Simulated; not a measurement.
This script for a comparison of functionals at one structure of InAs, space group Fm-3m with the program's Python interface holds a mistake.

Script `xc_inas.py`:
```python
# -*- coding: utf-8 -*-
'''One structure of InAs under several functionals.'''

import warnings

import dft as az
from pymatgen.core import Lattice, Structure
from pymatgen.io.ase import AseAtomsAdaptor


def main():
    warnings.simplefilter('ignore', az.DeckWarning)

    pmg_structure = Structure(
        Lattice([[0.0, 2.877304, 2.877304], [2.877304, 0.0, 2.877304], [2.877304, 2.877304, 0.0]]),
        ['In', 'As'],
        [
            [0.5, 0.5, 0.5],
            [0.0, 0.0, 0.0],
        ],
    )
    inas = az.Crystal.from_ase(AseAtomsAdaptor.get_atoms(pmg_structure))

    calculation = (
        inas.calculation()
        .basis(24 * az.Ha, xc_grid=1)
        .kpoints(spacing=0.29)
        .occupations('Fixed')
        .mixing('broyden', beta=0.2)
        .scf(max_iterations=100)
        .band_table()
    )

    rows = []
    for value in ['r2scan', 'pbesol', 'lda']:
        rep = calculation.functional(value).run(threads=1, pin='off').report
        rows.append((value, rep['free_energy_ev'] / len(rep['lattice']['sites']), rep['n_iterations'], rep['gap_by_band_count_ev'], rep['n_kpoints']))

    print('  functional   F/atom (eV)    iterations  gap by band count (eV)      k-points')
    for row in rows:
        print(f'{str(row[0]):>12s}  {row[1]:12.5f}  {row[2]:12d}  {row[3]:22.3f}  {row[4]:12d}')


if __name__ == '__main__':
    main()
```

```console
$ python xc_inas.py
RunWarning: iter 1: σ=0 fill of 14 bands saw a band overlap (occupied 9.8823 eV > unoccupied 7.3646 eV) — on an unconverged iterate often a transient of an unconverged empty band; one that stands at the close is told there (band_overlap_at_count); if the run fails to converge, the spectrum is likely genuinely metallic at σ=0 — use a smearing of finite width or the tetrahedron method (which not every kind of run takes: see the entry of scf.occupations.method in the input reference), with at [...]
RunWarning: a fill by count may have filled part of one level: at k-index 14 the highest filled band, 7.463205 eV, and the lowest empty band, 7.463205 eV, stand 3.553e-15 eV apart, within the solve's uncertainty, 3.162e-4 eV. If they are one level, whatever splits it, however little, can move the result. A smearing (`scf.occupations.method` with a `width`) well over the split that the run's distortions make, where the deck can take one, can fill the level evenly. On an open shell (a free atom, [...]
RunWarning: the bands overlap at the fill by count (14 filled at each k-point of a channel): the highest filled level, 10.004241 eV at k-index 9, stands 2.5410 eV over the lowest empty one, 7.463205 eV at k-index 14, so that a fill of the lowest levels lies lower and no gap is reported. A metal, or a carrier in a host's bands, wants a smearing of finite width or the tetrahedron method (`scf.occupations.method`). A defect's level that its images broaden is meant whole, and this fill is then the [...]
  functional   F/atom (eV)    iterations  gap by band count (eV)      k-points
      r2scan   -5238.22011            10                  -2.541            20
      pbesol   -5169.11483             8                  -2.511            20
         lda   -5115.30348             8                  -2.501            20
```
(Warnings from the package without file and line, shortened, repeats left out.)

No error stopped it. What is wrong with the input all the same?

The fault: fixed occupations, though the bands overlap at this level of theory. The correction:

```diff
--- before
+++ after
@@ -27,6 +27,5 @@
         .kpoints(spacing=0.29)
-        .occupations('Fixed')
+        .occupations('fermi_dirac', width=0.1)
         .mixing('broyden', beta=0.2)
         .scf(max_iterations=100)
-        .band_table()
     )
@@ -36,7 +35,7 @@
         rep = calculation.functional(value).run(threads=1, pin='off').report
-        rows.append((value, rep['free_energy_ev'] / len(rep['lattice']['sites']), rep['n_iterations'], rep['gap_by_band_count_ev'], rep['n_kpoints']))
+        rows.append((value, rep['free_energy_ev'] / len(rep['lattice']['sites']), rep['n_iterations'], rep['n_kpoints']))
 
-    print('  functional   F/atom (eV)    iterations  gap by band count (eV)      k-points')
+    print('  functional   F/atom (eV)    iterations      k-points')
     for row in rows:
-        print(f'{str(row[0]):>12s}  {row[1]:12.5f}  {row[2]:12d}  {row[3]:22.3f}  {row[4]:12d}')
+        print(f'{str(row[0]):>12s}  {row[1]:12.5f}  {row[2]:12d}  {row[3]:12d}')
```

After the fix:

```console
$ python xc_inas.py
  functional   F/atom (eV)    iterations      k-points
      r2scan   -5238.35688             9            20
      pbesol   -5169.27779            11            20
         lda   -5115.47364            10            20
```

Notes:
- The mesh is modest for a metal, so energies can be off by several to tens of meV an atom and pressures by half a GPa or more; differences at equal mesh fare better.
- xc_grid=1 is under the default for a meta-GGA and makes forces and stresses depend on the grid.
- This is a high-temperature or high-pressure form, not the ambient phase.
- The structure comes from a database of computed cells and needn't be a stable or known phase.
- Total energies of different functionals can't be compared; pressures, moments and gaps at this one structure can.
- It ran for 7.6 s on 1 thread of Arm Neoverse V2, with other jobs on the host, peak memory 0.47 GiB.
